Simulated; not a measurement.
In2Se3:

```
In Se
1.0
     3.97541    0.00000    0.00000
     1.98610    3.44403    0.00000
     0.01644    0.02833    9.86408
In Se
2 3
Cartesian
  3.9765 2.2985 1.8705
  2.0014 1.1738 7.9936
  3.9893 2.3226 6.6715
  1.9886 1.1498 3.1926
  0.0000 0.0000 0.0000
```

The cell comes from a database or a generator and needn't be the stable form of this composition.

* Program: an electronic-structure code
* Task: relaxation of cell and atoms
* Functional: PBE
* Potentials or basis: built-in PAW
* Cutoff: 420 eV (not typed: the program's choice for these potentials)
* k mesh: 8 × 8 × 3
* Occupations: fermi-dirac, width 0.05 eV
* Spin: no spin polarisation

At the start: volume 27.01 Å³/atom.

Where does the relaxation end?

It ends after 9 steps and the volume is 29.50 Å³/atom (+9.2 %); space group P-3m1 (No. 164, to 0.05 Å).

The path:
| step | energy change (eV) | largest force (eV/Å) | volume (Å³) |
| --- | --- | --- | --- |
| 1 | 0.0000 | 0.2434 | 135.05 |
| 2 | -0.0111 | 0.2526 | 141.79 |
| 3 | -0.0237 | 0.0400 | 142.15 |
| 4 | -0.0289 | 0.0637 | 143.48 |
| 5 | -0.0298 | 0.0469 | 145.13 |
| 6 | -0.0302 | 0.0044 | 146.45 |
| 7 | -0.0301 | 0.0036 | 147.17 |
| 8 | -0.0301 | 0.0005 | 147.48 |
| 9 | -0.0320 | 0.0005 | 147.48 |

Final structure:
```xyz
5
Lattice="4.0117 0.0011 -0.0028 2.0051 3.4745 -0.0054 0.0098 0.0170 10.5820" Properties=species:S:1:pos:R:3 pbc="T T T"
In    4.0122    2.3188    1.8791
In    2.0145    1.1738    8.6948
Se    4.0191    2.3306    7.3488
Se    2.0075    1.1619    3.2251
Se    0.0000    0.0000    0.0000
```

Caveat: the plane-wave basis is chosen anew once the cell has moved, so the energies of steps on either side of that aren't comparable.

Time and hardware: a run of the PBE cell relaxation behind this (5 atoms in its input) took 3.3 min (wall time) on one thread of Intel Xeon at 2.3 GHz, with a peak memory of 0.74 GiB. Command: `dft run input.yaml --threads 1 --pin off --max-ram 3584MiB --backend cpu --events-out ev --progress --plain --runs-dir out`. The host was shared with other jobs. The program was a development build.
